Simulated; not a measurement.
**How much do the gradients of Tl2S with Cu replacing Tl depend on the method?**

Cell: a supercell of Tl2S (space group P-3m1) built from a COD entry (perhaps calculated rather than measured), with the ions relaxed around the defect (PBE).

```xyz
36
Lattice="8.1000 0.0000 0.0000 -6.0750 10.5222 0.0000 0.0000 0.0000 12.1267" Properties=species:S:1:pos:R:3 pbc="T T T"
Cu   -0.0068    2.3400    5.4406
Tl   -0.1674    2.5175   10.4500
Tl   -1.8881    5.7422    4.4548
Tl   -1.8791    5.6958   10.4899
Tl   -3.8834    9.4216    4.3221
Tl   -3.8172    9.6592   10.4430
Tl    4.1260    2.1104    4.2933
Tl    4.2217    2.1480   10.5834
Tl    1.8130    6.1456    4.2521
Tl    1.9439    5.9739   10.2834
Tl   -0.2248    9.2557    4.3942
Tl   -0.1985    9.2495   10.5804
Tl    1.8587    1.3229    1.6828
Tl    1.8784    1.3482    7.6137
Tl    0.1491    4.4695    1.7871
Tl    0.1588    4.5777    7.6251
Tl   -2.1322    7.9372    1.6990
Tl   -2.2372    8.0222    7.8567
Tl    6.3608    1.1416    1.9024
Tl    6.2427    0.9792    7.7659
Tl    3.8807    4.8714    1.6250
Tl    3.8596    4.5187    7.5146
Tl    2.1948    8.3469    1.5345
Tl    2.1631    8.4188    7.6780
S    -0.0439    0.0451   -0.2973
S    -0.0555    0.0881    5.5622
S    -2.1296    3.5318    0.3041
S    -1.9924    3.3390    6.0214
S    -4.0172    7.0929   -0.3825
S    -4.1094    6.9330    5.8987
S     4.1142    0.0035    0.4906
S     3.9846   -0.0007    6.3615
S     2.1244    3.5534   -0.2692
S     1.9109    3.5168    5.3956
S     0.0981    6.9153    0.1882
S    -0.0009    7.1235    6.3546
```

Atoms are numbered from 1 in the order listed; like atoms form one site, named after its first atom.

First run. All values are calculated (DFT, PBE, plane waves and PAW, scalar-relativistic, 420 eV cutoff, Γ-centred 3×2×2 k-points, Fermi–Dirac smearing 0.01 eV), not measured.

```csv
site,atom,V_zz (10²¹ V/m²),η
Cu,1,9.94,0.12
Tl2,2,10.14,0.94
Tl3,3,10.51,1.00
Tl8,8,-14.70,0.55
Tl13,13,10.50,0.96
Tl14,14,17.74,0.90
Tl16,16,10.86,0.51
Tl19,19,-8.46,0.52
Tl21,21,-16.52,0.68
S26,26,-2.54,0.72
S28,28,2.52,0.49
S32,32,1.31,0.66
S33,33,-0.59,0.85
S34,34,-2.58,0.58
```

Second run. The same atoms and settings, except that the functional is r2SCAN and the cutoff is 500 eV.

Q: What does the second run give?

A: 

```csv
site,atom,V_zz,η,change of V_zz
Cu,1,11.36,0.12,+1.42
Tl2,2,-10.81,1.00,–
Tl3,3,-11.32,0.98,–
Tl8,8,-16.09,0.52,-1.39
Tl13,13,-11.41,0.93,–
Tl14,14,18.53,0.97,+0.79
Tl16,16,11.28,0.60,+0.42
Tl19,19,-9.81,0.42,-1.35
Tl21,21,-17.86,0.64,-1.34
S26,26,-2.51,0.66,+0.03
S28,28,2.31,0.52,-0.21
S32,32,1.33,0.79,+0.02
S33,33,-0.68,0.66,-0.09
S34,34,-2.57,0.51,+0.01
```

The largest change of V_zz along a kept axis is on Cu, from 9.94 to 11.36. In per cent, |V_zz| changes by +14 on Cu, +4 to +16 on Tl, -8 to +15 on S (all sites that start above 0.5, bar those whose gradient vanishes or changes sign or whose main axis turns by over 40°). Where |V_zz| stays above 0.1 and the axes keep their order, η moves most on S33, from 0.85 to 0.66. On Tl3, Tl13, Tl2 the largest principal value lies along another axis in the second run, so the two V_zz can't be compared directly. The table leaves out 22 of the 36 sites, with |V_zz| up to 14.92; their tensors move by 1.43 at most along any direction. The statements above cover all sites.

The defect repeats with the cell of 36 atoms, so it feels its images: sites between two images don't show the values beside a lone defect, and zeros or small values of η there can come from the images' arrangement. S and Tl carry a gradient in the pure host already, so the values there aren't the defect's effect alone. Semilocal functionals underestimate gradients at Cu(I) with two or three neighbours, in Cu₂O by a fifth to nearly a half. Spin–orbit coupling is left out, which by the program's warning shifts gradients at and beside heavy atoms such as Tl by some per cent, and by up to a factor of two.
For the first run: With a gap of 0.5 eV on this mesh, small gradients can still move by 0.1 × 10²¹ V/m² or more as the k-mesh gets denser.
For the second run: With a gap of 0.7 eV on this mesh, small gradients can still move by 0.1 × 10²¹ V/m² or more as the k-mesh gets denser.

Cost: of two timed runs behind this (inputs of 36 atoms), the shorter took 2.6 min of wall time and the longer 11 min, on 4 threads of Arm Neoverse V2. Launch command: `dft run input.yaml --threads 4 --pin off --max-ram 8192MiB --backend cpu --events-out ev --progress --plain --runs-dir out`. The machines were shared, and the program was a development build.
